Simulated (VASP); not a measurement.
## TePd in VASP: convergence with ENCUT

Input of the first run (ENCUT 200 eV); the others differ in this setting and in those tied to it:

The input INCAR:

```
SYSTEM = TePd
  ALGO = Normal
  EDIFF = 1E-6
  ENCUT = 200
  ISIF = 2
  ISMEAR = 0
  LASPH = .True.
  LCHARG = .False.
  LMIXTAU = .True.
  LREAL = .False.
  LWAVE = .False.
  METAGGA = R2SCAN
  NELM = 100
  PREC = Accurate
  SIGMA = 0.02
```

The input KPOINTS:

```
k-points
0
Gamma
  5 5 4
  0 0 0
```

File POSCAR:

```
TePd
1.0
    4.1521000000      0.0000000000      0.0000000000
   -2.0760500000      3.5958240791      0.0000000000
    0.0000000000      0.0000000000      5.6719000000
Te Pd
2 2
Direct
    0.6651000000      0.3317600000      0.7488710000
    0.3361650000      0.6679350000      0.2484060000
    0.0034630000     -0.0001310000      0.4944190000
    0.0019830000      0.0069480000      0.0009200000
```

Potentials or basis: VASP PAW PBE potentials, release 64 (Te, Pd).

Run with:

```console
$ cat potpaw_PBE.64/Te/POTCAR potpaw_PBE.64/Pd/POTCAR > POTCAR
$ mpirun -np 1 vasp_std > vasp.out
```

The cell isn't the ideal one: atoms moved at random, drawn with an rms of 0.02 Å.

Hardware: 1 thread of Intel(R) Xeon(R) 6975P-C (Granite Rapids), with other jobs on the host.

| ENCUT | energy less the tightest run, at zero smearing (meV/atom) | largest force (eV/Å) | SCF cycles | CPU time (s) | peak memory (GiB) |
| --- | --- | --- | --- | --- | --- |
| 200 eV | 73.19 | 0.258 | 19 | 54 | 0.15 |
| 250 eV | -0.24 | 0.278 | 21 | 62 | 0.16 |
| 300 eV | -5.67 | 0.279 | 22 | 64 | 0.17 |
| 350 eV | -1.60 | 0.281 | 20 | 110 | 0.2 |
| 400 eV | 0.38 | 0.280 | 24 | 150 | 0.2 |
| 450 eV | 0.54 | 0.280 | 21 | 170 | 0.23 |
| 500 eV | 0.31 | 0.280 | 24 | 210 | 0.25 |
| 600 eV | 0.19 | 0.280 | 30 | 300 | 0.31 |
| 800 eV | 0.00 | 0.279 | 24 | 420 | 0.39 |

Against the tightest run, the energy stays within 1 meV/atom from 400 eV on; the largest force stays within 0.005 eV/Å from 250 eV on. The tightest run that finished is the yardstick and may itself not be fully converged.

Caveat, for the tightest run too: the PAW data sets were made with another functional, which shifts forces and pressure a little. Spin-orbit coupling is left out, which matters for the levels of Te.
